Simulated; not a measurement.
**SrPb3: energy from the work of forces and stress**

```
Sr Pb
1.0
     5.00482    0.00000    0.00000
     0.00000    5.00482    0.00000
     0.00000    0.00000    5.00482
Sr Pb
1 3
Direct
  0.00000 0.00000 0.00000
  0.00000 0.50000 0.50000
  0.50000 0.00000 0.50000
  0.50000 0.50000 0.00000
```

Method: DFT PBE, scalar-relativistic, plane waves, PAW.

Plane waves to 420 eV, a k mesh through Γ of 8×8×8 on the computed 4-atom cell and Gaussian smearing (0.10 eV); no spin polarisation.

At the start the stress (GPa, compression positive, xx yy zz yz xz xy) is 1.06 1.06 1.06 0.00 0.00 0.00 and all forces are under 0.005 eV/Å. Each variant moves atoms by u and then strains the cell by ε, so an atom ends at (r + u)(1 + ε); shears are tensor components, each standing twice in ε. The starting volume is 125.36 Å³.

Variant 1: strain (xx yy zz yz xz xy, %) -0.48 -0.48 -0.48 0.00 0.00 0.00. There the stress is 1.66 1.66 1.66 0.00 0.00 0.00 GPa.

Variant 2: strain (xx yy zz yz xz xy, %) -3.46 -3.46 -1.84 1.32 -1.32 2.00, moves (Å) Sr1 (0.141, 0.141, 0.000); Pb2 (-0.042, 0.114, -0.210); Pb3 (0.114, -0.042, 0.210); Pb4 (-0.214, -0.214, 0.000). There the stress is 8.01 8.01 5.57 0.10 -0.10 0.23 GPa and the forces (eV/Å) are Sr1 (-0.98, -0.98, 0.00); Pb2 (-0.08, -0.16, 0.64); Pb3 (-0.16, -0.08, -0.64); Pb4 (1.22, 1.22, 0.00).

Variant 3: no strain, moves (Å) Pb3 (0.132, 0.069, 0.169). There the stress is 1.43 1.26 1.40 0.08 0.28 0.06 GPa and the forces (eV/Å) are Sr1 (0.30, -0.03, 0.37); Pb2 (0.03, 0.01, 0.01); Pb3 (-0.33, 0.00, -0.42); Pb4 (0.00, 0.02, 0.04).

Variant 4: strain (xx yy zz yz xz xy, %) -1.07 1.93 -1.07 -1.40 -1.46 1.40, moves (Å) Sr1 (-0.083, 0.000, -0.083); Pb2 (0.110, -0.065, -0.239); Pb3 (0.212, 0.000, 0.212); Pb4 (-0.239, 0.065, 0.110). There the stress is 3.60 0.80 3.60 0.55 0.91 -0.55 GPa and the forces (eV/Å) are Sr1 (0.53, 0.00, 0.53); Pb2 (-0.27, 0.15, 0.74); Pb3 (-1.00, 0.00, -1.00); Pb4 (0.74, -0.15, -0.27).

Problem. Estimate each change of free energy from forces and stresses by the trapezoid rule along the path (r + tu)(1 + tε), t from 0 to 1, and compare with the computed change.

Solution. The derivative of the energy along the path is −F·u(1 + tε) for the atoms and −V σ(1 + tε)⁻¹ : ε for the cell, with F, σ and V taken at t (σ positive in compression; 1 eV/Å³ = 160.2 GPa). Averaging t = 0 and t = 1 gives, in meV per atom:
```csv
variant,work on atoms,work on cell,sum,computed
1,0.0,3.8,3.8,3.8
2,134.7,69.5,204.1,178.9
3,14.3,0.0,14.3,13.4
4,115.7,12.2,127.9,100.1
```

The rule is exact for a quadratic energy surface and overshoots a term ct³ by c/2, so the difference between the last two columns measures the net anharmonic part along the path (terms of opposite sign can cancel, and the finite basis adds a little): 0 to 28 % here. The largest difference belongs to a path far outside the harmonic range.

Spin–orbit coupling is left out, which can shift energies with elements as heavy as these.

Cost: 5 runs of about 7.5 core-minutes in all, on Arm Neoverse N1 (shared hosts).